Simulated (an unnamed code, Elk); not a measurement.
## Core levels of ZrS₂

```
Zr S
1.0
     3.63000    0.00000    0.00000
    -1.81500    3.14367    0.00000
     0.00000    0.00000    5.85000
Zr S
1 2
Cartesian
  0.0000 0.0000 0.0000
  0.0000 2.0958 1.4578
  1.8150 1.0479 4.3922
```

Atoms are numbered in the order listed.

The cell is COD entry 5910006, as deposited and not checked against the literature; nothing was relaxed.

The calculation used Elk 11.2.3 with local patches, DFT, PBE, all-electron APW+lo, Dirac cores, scalar-relativistic bands.

Numerical set-up: a Γ-centred 9×9×5 k mesh, Fermi–Dirac smearing of 0.0136 eV, R·Kmax = 8 on the mean sphere radius, lmax = 10, no spin polarisation; local orbitals for empty d or f shells were added to the species files; the unnamed code's LAPW agrees with Elk's plain run of this crystal within 0.15 eV in the gap (where the two part, Elk's levels and gaps are left out).

Levels are Kohn–Sham eigenvalues in eV below the valence-band top. Cores are solved by the Dirac equation on point nuclei, without Breit or QED terms; the bands are scalar-relativistic. These are initial-state values: measured binding energies are usually larger (except deep s levels of the heaviest atoms), while splittings and shifts carry over better.

Zr1 (sphere radius 2.40 bohr, 37.40 e inside): 1s 17811.8, 2s 2462.9, 2p1/2 2254.0, 2p3/2 2168.1, 3s 399.02, 3p1/2 321.27, 3p3/2 307.60, 3d3/2 170.57, 3d5/2 168.07
S2 (sphere radius 2.03 bohr, 14.05 e inside): 1s 2398.3, 2s 204.49, 2p1/2 150.10, 2p3/2 148.84

**Question.** What are the spin–orbit splittings of the core shells of Zr1?

**Answer.** 2p 85.9 eV, 3p 13.7 eV, 3d 2.5 eV.

Shifts from these values (positive: deeper below the valence-band top) under changes of the run:

```json
{"change": "volume scaled by 0.94", "Zr1 1s (eV)": "-0.34", "Zr1 3d5/2 (eV)": "-0.31", "S2 1s (eV)": "0.00", "S2 2p3/2 (eV)": "+0.04"}
{"change": "volume scaled by 0.98", "Zr1 1s (eV)": "-0.11", "Zr1 3d5/2 (eV)": "-0.10", "S2 1s (eV)": "0.00", "S2 2p3/2 (eV)": "+0.01"}
{"change": "volume scaled by 1.01", "Zr1 1s (eV)": "+0.05", "Zr1 3d5/2 (eV)": "+0.05", "S2 1s (eV)": "0.00", "S2 2p3/2 (eV)": "-0.01"}
{"change": "volume scaled by 1.04", "Zr1 1s (eV)": "+0.21", "Zr1 3d5/2 (eV)": "+0.19", "S2 1s (eV)": "0.00", "S2 2p3/2 (eV)": "-0.02"}
{"change": "volume scaled by 0.96", "Zr1 1s (eV)": "-0.22", "Zr1 3d5/2 (eV)": "-0.21", "S2 1s (eV)": "0.00", "S2 2p3/2 (eV)": "+0.02"}
{"change": "volume scaled by 0.99", "Zr1 1s (eV)": "-0.06", "Zr1 3d5/2 (eV)": "-0.05", "S2 1s (eV)": "0.00", "S2 2p3/2 (eV)": "0.00"}
{"change": "volume scaled by 1.02", "Zr1 1s (eV)": "+0.10", "Zr1 3d5/2 (eV)": "+0.10", "S2 1s (eV)": "0.00", "S2 2p3/2 (eV)": "-0.01"}
{"change": "volume scaled by 1.06", "Zr1 1s (eV)": "+0.30", "Zr1 3d5/2 (eV)": "+0.28", "S2 1s (eV)": "0.00", "S2 2p3/2 (eV)": "-0.03"}
```

Wall times with 3 atoms in the input: unnamed code, 60 s, on one thread. Time covers all that its run computed. The hosts were shared with other jobs. The unnamed code was a development build.
